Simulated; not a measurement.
Input of a run:

Contents of input.yaml:

```yaml
crystal:
  lattice:
    - [2.8214747274, 0.0, 0.0]
    - [-1.4107373637, 2.44346879, 0.0]
    - [0.0, 0.0, 4.527088]
  atoms:
    - { symbol: Pt, position: [0.3333333333, 0.6666666667, 0.5] }
    - { symbol: Mo, position: [0.6666666667, 0.3333333333, 0.0] }
kpoints:
  mp_grid: { grid: [11, 11, 6] }
scf:
  occupations: { method: gaussian, width: 0.02 }
hamiltonian:
  xc: rpbe
  pseudopotentials: { kind: all_electron, lapw: { basis_error: 0.001 } }
output:
  forces: true
  stress: true
  eigenvalues: true
```

Potentials or basis: all-electron LAPW, scalar-relativistic.

The run is started by

```sh
$ dft run input.yaml --threads 1 --pin off --max-ram 3072MiB --backend cpu --events-out ev --progress --plain --runs-dir out
```

Problem. Estimate the band gap on the k mesh.

Solution. None (metal or under the smearing width).

Problem. Estimate the pressure.

Solution. 1.8 GPa.

Stress tensor (GPa, compression positive):
```
1.31 0.00 0.00
0.00 1.31 0.00
0.00 0.00 2.82
```

Spin-orbit coupling is left out, which matters for the levels of Pt.

Run time: the RPBE single point behind this (2 atoms in its input) took 95 s of wall time on one thread of Arm Neoverse N1, with a peak memory of 0.4 GiB. The host was shared with other jobs. The program was a development build.
